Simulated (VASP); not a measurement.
# MnSe, energy against the angle between moments: which settings are enough?

MnSe, F-43m (no. 216), 4 atoms in the cell. LDA, DFT+U, constrained local moments; PAW potentials Se, Mn_pv (LDA set). VASP 6.6.1.

Wanted: angle energies within 3 meV per cell; angles reached within 3 degrees.

I_CONSTRAINED_M: 4; U: 5 eV on Mn d; LDAUTYPE: 2.

POSCAR:
```
MnSe
1.0
    0.0000000000      2.9100000000      2.9100000000
    0.0000000000     -2.9100000000      2.9100000000
    5.8200000000      0.0000000000      0.0000000000
Se Mn
2 2
Direct
    0.5000000000      0.0000000000      0.7500000000
    0.0000000000      0.5000000000      0.2500000000
    0.0000000000      0.0000000000      0.0000000000
    0.5000000000      0.5000000000      0.5000000000
```

The series start from Symmetry (ISYM): -1; Penalty weight LAMBDA: 10; Density mixing: linear for magnets; Cutoff (eV): 430; k-point spacing (1/Å): 0.45. Each series keeps the choices made before it, and each single choice may use up half of a tolerance. Times cover all steps of a run.

## Symmetry (ISYM)

| Symmetry (ISYM) | Angle energies, largest deviation (meV per cell) | Angles reached, largest deviation (degrees) | Time (s) |
|---|---|---|---|
| -1 | 0.0 | 0.0 | 154 |
| 2 | 0.0 | 0.0 | 81 |

## Penalty weight LAMBDA

| Penalty weight LAMBDA | Angle energies, largest deviation (meV per cell) | Angles reached, largest deviation (degrees) | Time (s) |
|---|---|---|---|
| 1 | 2.9 | 2.4 | 78 |
| 3 | 0.9 | 0.7 | 71 |
| 10 | 0.2 | 0.2 | 81 |
| 20 | 0.1 | 0.1 | 83 |
| 50 (reference) | 0.0 | 0.0 | 126 |

## Density mixing

| Density mixing | Angle energies, largest deviation (meV per cell) | Angles reached, largest deviation (degrees) | Time (s) |
|---|---|---|---|
| linear for magnets | 0.0 | 0.0 | 71 |
| default | 0.0 | 0.0 | 119 |
| AMIX 0.2, AMIX_MAG 0.8 | 0.0 | 0.0 | 86 |

## Cutoff (eV)

| Cutoff (eV) | Angle energies, largest deviation (meV per cell) | Angles reached, largest deviation (degrees) | Time (s) |
|---|---|---|---|
| 300 | 0.1 | 0.0 | 44 |
| 360 | 0.1 | 0.0 | 64 |
| 430 | 0.0 | 0.0 | 71 |
| 520 | 0.0 | 0.0 | 104 |
| 600 (reference) | 0.0 | 0.0 | 136 |

## k-point spacing (1/Å)

| k-point spacing (1/Å) | Angle energies, largest deviation (meV per cell) | Angles reached, largest deviation (degrees) | Time (s) |
|---|---|---|---|
| 0.6 | 7.1 | 0.1 | 21 |
| 0.45 | 1.7 | 0.0 | 44 |
| 0.35 | 0.3 | 0.0 | 72 |
| 0.28 (reference) | 0.0 | 0.0 | 105 |

## Question

The rows run from the loosest to the tightest (no order: symmetry, density mixing). For each series: choose the loosest value from which every tighter one stays within half of the tolerance; where there is no order, keep the first row unless others stay within half of the tolerance and take at least 30 % less time, and then take the fastest.

## Answer

- Symmetry (ISYM): 2
- Penalty weight LAMBDA: 3
- Density mixing: linear for magnets
- Cutoff (eV): 300
- k-point spacing (1/Å): 0.35

Also changed on the way: LAMBDA: from 10 to 3.

## All choices together

| Input | Angle energies, largest deviation (meV per cell) | Angles reached, largest deviation (degrees) | Time (s) |
|---|---|---|---|
| starting moments alone, no constraint (naive) | 68.2 | 88.4 | 446 |
| chosen settings | 1.1 | 0.7 | 72 |
| reference settings throughout | 0.0 | 0.0 | 781 |

The tolerance is met.

The naive input against the chosen one: 4 × 4 × 3 k points instead of 5 × 5 × 4; ENCUT 430 instead of 300; ISYM -1 instead of 2; LAMBDA 0 instead of 3.

Values of the reference run: Angle energies: 0, -72.45 meV per cell, penalty taken off, against the first angle; Angles reached: 0, 89.8 degrees.

## The input

INCAR.step1:
```
SYSTEM = MnSe
  PREC = Accurate
  ENCUT = 300
  EDIFF = 1E-4
  NELM = 200
  ALGO = All
  ISMEAR = 0
  SIGMA = 0.05
  LREAL = .FALSE.
  LASPH = .TRUE.
  LMAXMIX = 4
  LORBIT = 11
  LWAVE = .TRUE.
  LCHARG = .TRUE.
  GGA = CA
  VOSKOWN = 1
  LNONCOLLINEAR = .TRUE.
  ISYM = 2
  GGA_COMPAT = .FALSE.
  I_CONSTRAINED_M = 4
  RWIGS = 1.16 1.35
  NBANDS = 56
  AMIX = 0.2
  BMIX = 1E-4
  AMIX_MAG = 0.8
  BMIX_MAG = 1E-4
  LDAU = .TRUE.
  LDAUTYPE = 2
  LDAUL = -1 2
  LDAUU = 0 5
  LDAUJ = 0 0
  LDAUPRINT = 1
  MAGMOM = 0 0 0 0 0 0 5 0 0 5 0 0
  M_CONSTR = 0 0 0 0 0 0 5 0 0 5 0 0
  LAMBDA = 1.0
```

INCAR.step2, as INCAR.step1 but for:
```
- EDIFF = 1E-4
- LWAVE = .TRUE.
- LCHARG = .TRUE.
- LAMBDA = 1.0
+ EDIFF = 1E-6
+ LWAVE = .FALSE.
+ LCHARG = .FALSE.
+ LAMBDA = 3
+ ISTART = 1
+ ICHARG = 1
```

INCAR.step3, as INCAR.step2 but for:
```
- EDIFF = 1E-6
- LWAVE = .FALSE.
- LCHARG = .FALSE.
- MAGMOM = 0 0 0 0 0 0 5 0 0 5 0 0
- M_CONSTR = 0 0 0 0 0 0 5 0 0 5 0 0
- LAMBDA = 3
- ISTART = 1
- ICHARG = 1
+ EDIFF = 1E-4
+ LWAVE = .TRUE.
+ LCHARG = .TRUE.
+ MAGMOM = 0 0 0 0 0 0 3.5355 3.5355 0 3.5355 -3.5355 0
+ M_CONSTR = 0 0 0 0 0 0 3.5355 3.5355 0 3.5355 -3.5355 0
+ LAMBDA = 1.0
```

INCAR.step4, as INCAR.step3 but for:
```
- EDIFF = 1E-4
- LWAVE = .TRUE.
- LCHARG = .TRUE.
- LAMBDA = 1.0
+ EDIFF = 1E-6
+ LWAVE = .FALSE.
+ LCHARG = .FALSE.
+ LAMBDA = 3
+ ISTART = 1
+ ICHARG = 1
```

KPOINTS:
```
Automatic mesh
0
Gamma
  5 5 4
  0 0 0
```

Commands (each step's output is kept before the next begins):
```
cat potpaw_LDA.64/Se/POTCAR potpaw_LDA.64/Mn_pv/POTCAR > POTCAR
cp INCAR.step1 INCAR
mpirun -np 4 vasp_ncl > vasp.out
cp INCAR.step2 INCAR
mpirun -np 4 vasp_ncl > vasp.out
rm WAVECAR CHGCAR CHG
cp INCAR.step3 INCAR
mpirun -np 4 vasp_ncl > vasp.out
cp INCAR.step4 INCAR
mpirun -np 4 vasp_ncl > vasp.out
```

The chosen input took VASP 6.6.1 72 s on 4 cores (Intel Xeon 6975P-C (Granite Rapids)), a shared host.
